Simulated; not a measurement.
# Li2SnH10O8: ¹¹⁹Sn Mössbauer parameters

Cell: a computed structure from the Materials Project (it need not be an observed phase).

Space group P2_1/c (No. 14); a = 6.0163, b = 10.2200, c = 5.9449 Å, β = 117.97°.

```
site  Wyckoff  site symmetry       x       y       z
  Li       4e              1  0.8281  0.9348  0.6563
  Sn       2b             -1  0.5000  0.0000  0.0000
  H7       4e              1  0.4315  0.8761  0.6071
 H11       4e              1  0.3461  0.2118  0.7093
 H15       4e              1  0.1955  0.8009  0.8686
 H19       4e              1  0.8558  0.1249  0.8509
 H23       4e              1  0.0233  0.1318  0.6946
 O27       4e              1  0.5871  0.8825  0.7695
 O31       4e              1  0.2854  0.1207  0.6915
 O35       4e              1  0.1736  0.8934  0.8992
 O39       4e              1  0.8486  0.1299  0.6784
```

One atom of each set is listed.

Computed with an electronic-structure code: DFT, r2SCAN, plane waves and PAW, scalar-relativistic, 500 eV cutoff, Γ-centred 5×3×5 k-points, Fermi–Dirac smearing 0.02 eV.

Isomer shifts (against SnO₂) follow from the electron density at the nucleus, δ = α(ρ − ρ₀), with α = 0.093 mm s⁻¹ a₀³ and ρ₀ = 183072.84 a₀⁻³ from a line fitted to 8 measured compounds at this level of theory (rms miss 0.14 mm/s). ΔE_Q = ½eQV_zz(1 + η²/3)^½ with Q = -0.132 b for the 23.9 keV state.

(1) Give the isomer shift and quadrupole splitting of each Sn site.

Answers

(1) 

```
site  atoms         first shell  ρ − ρ₀ (a₀⁻³)  δ (mm/s)  ΔE_Q (mm/s)     η
  Sn      2  6 O at 2.07–2.08 Å            0.2      0.02         0.31  0.92
```

The shift of Sn is typical of Sn(IV) in an ionic setting.

Without spin–orbit coupling (the program notes it for Sn) the gradients can shift by some per cent, and by up to a factor of two, as the program warns. With these PAW files V_zz is typically within 2 to 3 % of all-electron values, but misses above 10 % occur on Sn.

Time and hardware: the run behind this (42 atoms in its input) took 1.9 min of wall time on one thread of Intel Xeon 6975P-C (Granite Rapids). Launch command: `dft run input.yaml --threads 1 --pin off --max-ram 2560MiB --backend cpu --events-out ev --progress --plain --runs-dir out`. The host was shared, so the time is rough. The program was a development build.
